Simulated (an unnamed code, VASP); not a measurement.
One calculation of Bi2TeSe2, two programs

File INCAR:

```
PREC = Accurate
ENCUT = 520
EDIFF = 1E-6
ISMEAR = -1
SIGMA = 0.1
LREAL = False
LASPH = True
NELM = 100
ALGO = Fast
ISIF = 2
LWAVE = False
LCHARG = False
GGA = PE
NBANDS = 32
```

Contents of KPOINTS:

```
regular mesh
0
Gamma
  9 9 9
```

Contents of POSCAR:

```
Bi2TeSe2
1.0
    4.1449190000      0.0000000000      0.0000000000
   -2.0724600000      3.5896110000      0.0000000000
   -2.0724600000      1.1965370000      9.6239120000
Bi Se Te
2 2 1
Direct
    0.3980600000      0.6019400000      0.1941800000
    0.6019400000      0.3980600000      0.8058200000
    0.2116000000      0.7884000000      0.6348000000
    0.7884000000      0.2116000000      0.3652000000
    0.0000000000      0.0000000000      0.0000000000
```

Input for the unnamed code:

```yaml
crystal:
  lattice:
    - [4.144919, 0.0, 0.0]
    - [-2.07246, 3.589611, 0.0]
    - [-2.07246, 1.196537, 9.623912]
  atoms:
    - { symbol: Bi, position: [0.39806, 0.60194, 0.19418] }
    - { symbol: Bi, position: [0.60194, 0.39806, 0.80582] }
    - { symbol: Se, position: [0.2116, 0.7884, 0.6348] }
    - { symbol: Se, position: [0.7884, 0.2116, 0.3652] }
    - { symbol: Te, position: [0.0, 0.0, 0.0] }
  symmetry: { tolerance: 0.0003 }
kpoints:
  mp_grid: { grid: [9, 9, 9], shift: [0, 0, 0] }
  band_path:
    path:
      - [0.0, 0.0, 0.0]
      - [0.0, 0.0, 0.5]
      - [0.64605624, -0.32302812, 0.17697188]
      - [0.67697188, -0.35394376, -0.17697188]
      - [0.5, 0.0, 0.0]
      - [0.0, 0.0, 0.0]
      - [0.67697188, -0.33848594, -0.33848594]
      - [0.66151406, -0.33848594, 0.0]
      - [0.5, -0.5, 0.0]
      - [0.0, 0.0, 0.0]
    npoints: 6
magnetization:
  spin_polarized: false
scf:
  occupations: { method: fermi_dirac }
  lower_state_search: "off"
  max_iter: 200
hamiltonian:
  pseudopotentials: { kind: paw }
  xc: pbe
basis:
  ecutwfc: 420
  fft_grid_basis: typed
output:
  forces: true
  stress: true
  eigenvalues: true
  bader: true
  populations: true
  elf: true
  write_potential: true
  volumetric_format: npy
  dos:
    e_range: [-12, 8]
    de: 0.05
    projected: { site_lists: { Bi: [Bi], Se: [Se], Te: [Te] } }
checkpoint:
  read: saved_state
```

Alike in both runs: task single point; functional PBE; k mesh 9 × 9 × 9; no spin polarisation.

```csv
,VASP,unnamed code
version,VASP 6.6.1,unnamed code
potentials or method,"VASP PAW PBE potentials, release 64 (Bi_d, Se, Te)",PAW plane waves
plane-wave cutoff (eV),520,420
occupations,"fermi-dirac, width 0.1 eV",fermi-dirac
valence electrons in the cell,48,78
```

VASP gave:

```
pressure (GPa)                                  : 6.9
largest component of the traceless stress (GPa) : 0.28
rms of the force components (eV/Å)              : 0.707
```

Task: Which values does the unnamed code return?

Result: Pressure (GPa): 6.8; largest component of the traceless stress (GPa): 0.26; rms of the force components (eV/Å): 0.709.

Atom by atom the forces differ by 0.004 eV/Å (rms over components). The two sets of potentials don't hold the same shells in valence. The unnamed code warned: «structure_snapped_to_symmetry».

Caveats: spin-orbit coupling is left out, which as a rule narrows the gap of such compounds by several tenths of an eV; an odd mesh through Γ misses points on the zone boundary, where band edges often lie; forces of over 1 eV/Å show positions far from the minimum, so gaps and moduli don't describe the material at rest. PBE gaps usually lie below the measured ones, often by a third to a half.
